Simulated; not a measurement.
In2SbAs:

```xyz
4
Lattice="2.2698 1.3105 7.4014 -2.2698 1.3105 7.4014 0.0000 -2.6210 7.4014" Properties=species:S:1:pos:R:3 pbc="T T T"
Sb    0.0000    0.0000   13.8707
In    0.0000    0.0000   10.9940
In    0.0000    0.0000    0.1090
As    0.0000    0.0000    2.7814
```

The cell comes from a database or a generator and needn't be the stable form of this composition.

Base run:

```yaml
Program: an electronic-structure code
Functional: LDA
Potentials_or_basis: built-in PAW
Cutoff: 420 eV
Density_cutoff: 1680 eV
k_mesh: 7 × 7 × 7
Occupations: fermi-dirac, width 0.05 eV
Spin: no spin polarisation
```

Its results: band gap on the k mesh none (metal or under the smearing width); pressure -3.5 GPa; largest force 0.035 eV/Å.

Task: The run is repeated on the same cell with these changes: functional from LDA to r2SCAN; cutoff from 420 eV to 500 eV; density cutoff from 1680 eV to 2000 eV. What comes out?

Result: Band gap on the k mesh none (metal or under the smearing width); pressure -1.7 GPa; largest force 0.044 eV/Å.

Caveats: the PAW data sets come from PBE, with cores solved anew for the run's functional, which leaves a small shift of forces and pressure.

Not every run made on this cell is shown here.

Wall times with 4 atoms in the input: LDA band structure, 44 s; r2SCAN band structure, 46 s. They ran on 2 threads of Arm Neoverse V2. The times give a sense of scale, and aren't a controlled comparison. The hosts were shared with other jobs. The program was a development build.
